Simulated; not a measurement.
HfRu: pressure against volume scale

Periodic Kohn-Sham DFT of a crystal at fixed atoms, scaled to volume_scale times the given cell; pressure positive in compression, energy less spherical unpolarised free atoms, largest_vzz the field gradient of largest size among the nuclei. The results are calculated, by an electronic-structure code.

The cell before it is scaled or strained (space group Pm-3m, No. 221):
```
CELL_PARAMETERS angstrom
3.22510 0.00000 0.00000
0.00000 3.22510 0.00000
0.00000 0.00000 3.22510
ATOMIC_POSITIONS crystal
Hf 0.00000 0.00000 0.00000
Ru 0.50000 0.50000 0.50000
```

Settings of every row: method frozen-core PAW; functional LDA; relativity scalar; k mesh 10x10x10; filling fermi-dirac; smearing width 0.05 eV; wave cutoff 420 eV; paw set soft_2.

Atom start moment: 0 on all atoms.

Limits: PAW files made with PBE; no spin-orbit coupling on heavy atoms; the cell comes from a prototype or a list of computed structures and needn't be the stable phase.

```
row  volume scale  V (Å³/atom)  pressure (GPa)
  1        0.9405       15.775           4.852
  2          0.98       16.437               ?
  3             1       16.773          -8.559
  4          1.02       17.108         -12.149
  5          1.06       17.779         -18.244
```

Question: what pressure should row 2 give?

Worked fit of pressure. Take u = (V_r/V)^(2/3) − 1 with V_r = 16.941 Å³ an atom, which is twice the finite (Eulerian) strain; such expansions in the strain, on which the Birch-Murnaghan equation of state is built, carry the rest volume and the bulk modulus. The shown rows have u = 0.04869, 0.00667, -0.00652, -0.03168. Least squares give pressure = −10.411 + 273.309 × u + 824.52 × u² GPa; a straight line predicts inner rows, each left out in turn, worse (root mean square 0.84 against 0.017 GPa). The rows lie off it by 0.001, -0.008, 0.009, -0.002 (root mean square 0.0061 GPa). The pressure vanishes at u = 0.0345, or V = 16.1 Å³ an atom, and there the bulk modulus at fixed shape and fractions is B = −V dP/dV = (2/3)(1 + u) dP/du = 228 GPa. The withheld row has u = 0.02034, so the fit gives −10.411 + 273.309 × (0.02034) + 824.52 × (0.02034)² = -4.511 GPa.

The calculation gave -4.544 GPa. The fit lies 0.033 GPa (0.14 % of the column's range) above it; its largest miss of a shown row is 0.009 GPa.

Run times: 5 timed runs behind this (inputs of 2 atoms) took 7.7 to 25 s of wall time each (median 8.4 s), on one thread (processor not recorded). The program was a development build.
